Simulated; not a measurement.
A crystal relaxed with r2SCAN in a plane-wave code has space group I4/mmm (No. 139) and a = 3.899 Å, c = 13.955 Å.

| atom | site | x | y | z |
| --- | --- | --- | --- | --- |
| K | 4e | 0.0000 | 0.0000 | 0.3302 |
| Xx | 2a | 0.0000 | 0.0000 | 0.0000 |
| O | 4e | 0.0000 | 0.0000 | 0.1410 |

With r2SCAN the valence top lies at Γ and the conduction bottom at k = (0.240, -0.242, 0.242), 2.49 eV higher; the smallest vertical gap, at Γ, is 2.70 eV. With HSE06 the valence top lies at Γ and the conduction bottom at k = (0.240, -0.242, 0.242), 3.42 eV higher; the smallest vertical gap, at k = (0.240, -0.242, 0.242), is 3.71 eV. With PBE the valence top lies at Γ and the conduction bottom at S₀–Γ (0.10 of the way from S₀), 2.23 eV higher; the smallest vertical gap, at Γ, is 2.32 eV. Meshes: r2SCAN 10×10×10, HSE06 6×6×6, PBE 10×10×10.

Q: Which element is Xx?
A. Cd
B. Zn
C. Mg
D. Hg

A: D. Xx is Hg: K2HgO2 (started from an entry of an open crystallographic database). Around K lie 5 O at 2.64–2.79 Å; around Hg lie 2 O at 1.97 Å; around O lie 1 Hg at 1.97 Å and 5 K at 2.64–2.79 Å.

No spin polarisation and no zero-point or thermal motion.

Spin-orbit coupling is left out; in compounds of Pb, Bi, Tl or Hg it can lower a gap by up to about 1 eV, split its edges or invert the bands.

Where an edge lies off the special points, it is a point of the mesh or the k point where a search put PBE's edge or least direct gap, reused for the other functionals, whose own edges may lie a little apart.

Coordinates of k points refer to the reciprocal vectors of the primitive cell of the runs.

Timing: 5 of the runs behind this (inputs of 5 atoms) needed 9.8 to 87 s of wall time each (median 22 s), on 2 threads (processor not recorded). Of these: PBE band structure, 11 s; r2SCAN single point, 22 s; PBE relaxation, 31 s; r2SCAN relaxation, 87 s. Launch command: `dft run input.yaml --threads 2 --pin off --max-ram 29491MiB --backend cpu --events-out ev --progress --plain --runs-dir out`. Each time covers all that its run computed. The program was a development build.
